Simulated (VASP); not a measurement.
# GaSb: energy and pressure at two fixed cells

GaSb, R3m (no. 160), 2 atoms in the cell. VdW-DF; PAW potentials Sb, Ga_d (PBE set).

The cell is changed on purpose: last atom moved by 0.05 Å along a1+a2+a3.

Second cell: the displaced cell, volume scaled by 1.03.

## Input

INCAR:
```
SYSTEM = GaSb
PREC     = Accurate       ! precision mode
ENCUT    = 800            ! plane-wave cutoff, eV
EDIFF    = 1E-8           ! SCF threshold, eV
ISMEAR   = 0              ! smearing method
SIGMA    = 0.02           ! smearing width, eV
LREAL    = .False.        ! projectors in reciprocal space
LASPH    = .True.         ! aspherical terms in the spheres
GGA_COMPAT= .False.      
ALGO     = Normal         ! electronic algorithm
NELM     = 150            ! most SCF steps
ISIF     = 2              ! what is computed and relaxed
LWAVE    = .False.        ! write WAVECAR
LCHARG   = .False.        ! write CHGCAR
GGA      = RE             ! functional
LUSE_VDW = .True.       
AGGAC    = 0.0          
NBANDS   = 16             ! bands
KPAR     = 4            
ADDGRID  = .True.        
```

KPOINTS:
```
Automatic mesh
0
Gamma
  10 10 10
  0 0 0
```

POSCAR.step1:
```
GaSb
1.0
    0.0000000000      3.0892890986      3.0892890986
    3.0892890986      0.0000000000      3.0892890986
    3.0892890986      3.0892890986      0.0000000000
Sb Ga
1 1
Direct
    0.7500000000      0.7500000000      0.7500000000
    0.0047184600      0.0047184600      0.0047184600
```

POSCAR.step2:
```
GaSb
1.0
    0.0000000000      3.0590000000      3.0590000000
    3.0590000000      0.0000000000      3.0590000000
    3.0590000000      3.0590000000      0.0000000000
Sb Ga
1 1
Direct
    0.7500000000      0.7500000000      0.7500000000
    0.0047184600      0.0047184600      0.0047184600
```

Commands (each step's output is kept before the next begins):
```
cat potpaw_PBE.64/Sb/POTCAR potpaw_PBE.64/Ga_d/POTCAR > POTCAR
cp POSCAR.step1 POSCAR
mpirun -np 4 vasp_std > vasp.out
rm WAVECAR CHG
cp POSCAR.step2 POSCAR
mpirun -np 4 vasp_std > vasp.out
```

## Result

- Energy of the cell in POSCAR.step1 less that of the cell in POSCAR.step2 (eV/atom): -0.0215
- Pressure on the cell in POSCAR.step2 (GPa): 4.9
- Gap of the cell in POSCAR.step2 on the mesh (eV): 0.21

POSCAR.step1 is the displaced cell, volume scaled by 1.03; POSCAR.step2 is the given cell with its last atom moved by 0.05 A along a1+a2+a3, and the other values belong to it.

Limits: Spin-orbit coupling is left out, and with elements this heavy it changes the gap; one atom is displaced by 0.05 Å on purpose; pressure, forces and gap belong to that cell (POSCAR.step2), and the energy difference is that of POSCAR.step1 less this one; the gap is that of the mesh's own k points, so odd and even meshes can disagree.

VASP 6.6.1 took 251 s on 4 cores (Intel Xeon Platinum 8488C (Sapphire Rapids)), a shared host.
